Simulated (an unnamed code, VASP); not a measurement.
## YN in VASP and in the unnamed code

```
CELL_PARAMETERS angstrom
-1.02411 2.04821 2.04821
2.04821 -1.02411 2.04821
2.04821 2.04821 -1.02411
ATOMIC_POSITIONS crystal
Y 0.00000 0.00000 0.00000
N 0.50000 0.50000 0.50000
```

Alike in both runs: task single point; functional PBE; k mesh 14 × 14 × 14; occupations gaussian, width 0.03 eV; no spin polarisation.

```csv
,VASP,unnamed code
version,VASP 6.6.1,unnamed code
potentials or method,"VASP PAW PBE potentials, release 64 (Y_sv, N)","scalar-relativistic, plane waves, PAW"
plane-wave cutoff (eV),520,420
valence electrons in the cell,16,16
```

```tsv
	VASP	unnamed code	unnamed code less VASP
gap on the k mesh at the Fermi level (eV)	none	none	-
pressure (GPa)	-9.6	-9.5	+0.07
```

A gap of «none» marks a metal or a gap that the smearing closes.

Time and hardware:

|  | VASP | unnamed code |
| --- | --- | --- |
| wall time | not given | 2.9 s |
| run on | 1 core | 1 thread |
| processor | AMD EPYC 9R45 (Zen 5) | Arm Neoverse V1 |
| launch command | `mpirun -np 1 vasp_std > vasp.out` | `dft run input.yaml --threads 1 --pin off --max-ram 2560MiB --backend cpu --events-out ev --progress --plain --runs-dir out` |

Each time is that of a single run on a host shared with other jobs, which can slow it. A time includes anything else that the run computed. The unnamed code was a development build. These times show the scale of the cost.
